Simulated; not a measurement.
Runs of the program on HgSe. The structure is cubic, space group Fm-3m (No. 225). The conventional cell has a = 5.809 Å, b = 5.809 Å, c = 5.809 Å, α = 90.00°, β = 90.00°, γ = 90.00°. Around Hg (site symmetry m-3m) lie 6 Se at 2.90 Å. Around Se (site symmetry m-3m) lie 6 Hg at 2.90 Å. Measurements of this composition are mostly on another form, of space group No. 216.

| task | level | cell | k mesh | smearing | atoms under strain | gap on the mesh (eV) | pressure (GPa) | relaxed volume (Å³/atom) |
| --- | --- | --- | --- | --- | --- | --- | --- | --- |
| relaxation of cell and atoms | PBEsol+D4 | relaxed | 8 × 8 × 8 | fermi-dirac 0.05 eV | - | none | 0.0 | 22.30 |
| relaxation of cell and atoms | revPBE+D4 | relaxed | 8 × 8 × 8 | fermi-dirac 0.05 eV | - | none | 0.0 | 23.13 |
| single point | PBE | as given | 8 × 8 × 8 | gaussian 0.029 eV | - | none | -0.4 | - |
| single point | PBE | as given | 8 × 8 × 8 | gaussian 0.03 eV | - | none | -0.4 | - |
| elastic constants | PBE | as given | 6 × 6 × 6 | fermi-dirac 0.05 eV | relaxed | none | (b) | - |
| relaxation of cell and atoms | RPBE+D3(BJ) | relaxed | 8 × 8 × 8 | fermi-dirac 0.05 eV | - | none | 0.0 | 19.88 |
| phonons | PBE | as given | 6 × 6 × 6 | fermi-dirac 0.05 eV | - | none | - | - |
| relaxation of cell and atoms | BLYP+D3(BJ) | relaxed | 8 × 8 × 8 | fermi-dirac 0.05 eV | - | none | 0.0 | (a) |

Alike in all rows: potentials or basis built-in PAW; no spin polarisation; cutoff (eV) 420.

Question: Fill in the values left out.

Answer: (a) 23.79; (b) -0.6.

Caveats: the plane-wave basis is chosen anew once the cell has moved, so the energies of steps on either side of that aren't comparable (some runs); pairwise dispersion overbinds metals, which lowers pressure and volume (some runs); the PAW data sets come from PBE, with cores solved anew for the run's functional, which leaves a small shift of forces and pressure (some runs); elastic constants of metals need much finer meshes, so these are rough (some runs); the volume moved by over 15 % (some runs).

A k mesh can miss the band edges, and the runs leave out spin-orbit coupling on Hg, Se.

A gap of «none» marks a metal or a gap under the smearing width.

Wall times: PBE single point (2 runs, 2 atoms), 1.1 s each; BLYP+D3(BJ) cell relaxation (2 atoms), 5.8 s; PBEsol+D4 cell relaxation (2 atoms), 5.9 s; revPBE+D4 cell relaxation (2 atoms), 6 s; PBE elastic-constant run (2 atoms), 6.3 s; PBE phonon run, 6.4 s; RPBE+D3(BJ) cell relaxation (2 atoms), 7.3 s. They ran on 2 threads of Arm Neoverse V1. Launch command: `dft run input.yaml --threads 2 --pin off --max-ram 5632MiB --backend cpu --events-out ev --progress --plain --runs-dir out`. This isn't a like-for-like benchmark. The hosts were shared with other jobs. The program was a development build.
